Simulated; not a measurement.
Input of a run:

input.yaml

```yaml
crystal:
  lattice:
    - [2.58699959, 0.0, 0.0]
    - [0.0, 2.58699959, 0.0]
    - [0.0, 0.0, 2.58699959]
  atoms:
    - { symbol: Ni, position: [0.5, 0.5, 0.5], spin: 1.0 }
    - { symbol: Be, position: [0.0, 0.0, 0.0] }
kpoints:
  mp_grid: { grid: [10, 10, 10] }
  band_path:
    path:
      - [0.0, 0.0, 0.0]
      - [0.0, 0.5, 0.0]
      - [0.5, 0.5, 0.0]
      - [0.0, 0.0, 0.0]
      - [0.5, 0.5, 0.5]
      - [0.0, 0.5, 0.0]
    npoints: 6
scf:
  occupations: { method: fermi_dirac, width: 0.05 }
hamiltonian:
  xc: r2scan
  pseudopotentials: { kind: all_electron, lapw: { basis_error: 0.001 } }
magnetization:
  spin_polarized: true
output:
  forces: true
  stress: true
  eigenvalues: true
```

Potentials or basis: all-electron LAPW, scalar-relativistic.

Command:

```sh
$ dft run input.yaml --threads 2 --pin off --max-ram 6144MiB --backend cpu --events-out ev --progress --plain --runs-dir out
```

Estimate the absolute moment.

0.13 μB per cell.

What does it give for the site moments?

Ni +0.11; Be -0.00 μB.

Levels at the corners of the path, in eV from the Fermi level:
Spin up:
| point | band 8 | band 9 | band 10 | band 11 | band 12 | band 13 | band 14 | band 15 |
| --- | --- | --- | --- | --- | --- | --- | --- | --- |
| Γ | -3.92 | -1.52 | -1.52 | -1.52 | 7.47 | 7.47 | 7.47 | 14.66 |
| X | -3.45 | -2.59 | -2.59 | -1.43 | -0.13 | 12.56 | 12.56 | 15.48 |
| M | -2.37 | -2.37 | -2.20 | -2.20 | -0.92 | 5.14 | 6.09 | 13.05 |
| Γ | -3.92 | -1.52 | -1.52 | -1.52 | 7.47 | 7.47 | 7.47 | 14.66 |
| R | -5.02 | -0.88 | -0.88 | 5.87 | 5.87 | 5.87 | 6.34 | 6.34 |
| X | -3.45 | -2.59 | -2.59 | -1.43 | -0.13 | 12.56 | 12.56 | 15.48 |
Spin down:
```
point  band 8  band 9  band 10  band 11  band 12  band 13  band 14  band 15
    Γ   -3.67   -1.45    -1.45    -1.45     7.48     7.48     7.48    14.72
    X   -3.19   -2.52    -2.52    -1.36     0.17    12.57    12.57    15.48
    M   -2.39   -2.39    -2.13    -2.13    -0.58     5.25     6.13    13.05
    Γ   -3.67   -1.45    -1.45    -1.45     7.48     7.48     7.48    14.72
    R   -4.98   -0.53    -0.53     5.83     5.83     5.83     6.37     6.37
    X   -3.19   -2.52    -2.52    -1.36     0.17    12.57    12.57    15.48
```

Cost: the r2SCAN band structure behind this (2 atoms in its input) took 18 s of wall time on 2 threads of AMD EPYC 7R43 (Zen 3), with a peak memory of 0.52 GiB. The host was shared, so the time is rough. The program was a development build.
